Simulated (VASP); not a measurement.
Crystal: CuO (Tenorite).

```
CELL_PARAMETERS angstrom
2.34185 -1.71130 0.00000
2.34185 1.71130 0.00000
-0.85003 0.00000 5.05787
ATOMIC_POSITIONS crystal
Cu 0.50000 0.00000 0.50000
Cu 0.00000 0.50000 0.00000
O 0.41840 0.58160 0.75000
O 0.58160 0.41840 0.25000
```

| Property | Result |
| --- | --- |
| Program | VASP 6.6.1 |
| Task | single point |
| Functional | PBEsol |
| Potentials or basis | VASP PAW PBE potentials, release 64 (Cu, O) |
| Cutoff | 520 eV |
| k mesh | 10 × 10 × 5 |
| Occupations | fermi-dirac, width 0.05 eV |
| Spin | no spin polarisation |

On this cell: pressure -2.1 GPa; largest force 0.321 eV/Å; band gap on the k mesh none (metal or under the smearing width).

The same run follows on a disturbed copy (atoms moved at random, drawn with an rms of 0.05 Å):

```
Cu O
1.0
     2.34185   -1.71130    0.00000
     2.34185    1.71130    0.00000
    -0.85003    0.00000    5.05787
Cu O
2 2
Direct
  0.50631 0.99109 0.50005
  0.99695 0.51187 0.00777
  0.41258 0.58217 0.75430
  0.57936 0.40935 0.25162
```

Question: What does the disturbed cell give?

Answer: The energy (extrapolated to zero smearing) moves by +5.2 meV/atom; pressure -2.3 GPa; largest force 0.461 eV/Å; band gap on the k mesh none (metal or under the smearing width).

Forces in eV/Å, atoms in the order of the input:
```
Cu  -0.045  0.140  0.384
Cu  -0.191  0.012 -0.332
O    0.096 -0.439 -0.103
O    0.140  0.287  0.051
```

Stress tensor (GPa, compression positive):
```
-2.50 -0.19 -0.91
-0.19 -0.25 -0.46
-0.91 -0.46 -4.16
```

Caveats: the PAW data sets were made with another functional, which shifts forces and pressure a little; the run has no spin polarisation; semilocal functionals often make such compounds metallic where correlation or magnetic order opens a gap, which also shifts bond lengths.

Cost: of two timed runs behind this (PBEsol single point; inputs of 4 atoms), the shorter needed 88 s of wall time and the longer 2.8 min, on one MPI rank of AMD EPYC 9R45 (Zen 5). Launch command: `mpirun -np 1 vasp_std > vasp.out`. The hosts were shared with other jobs, which can slow a run.
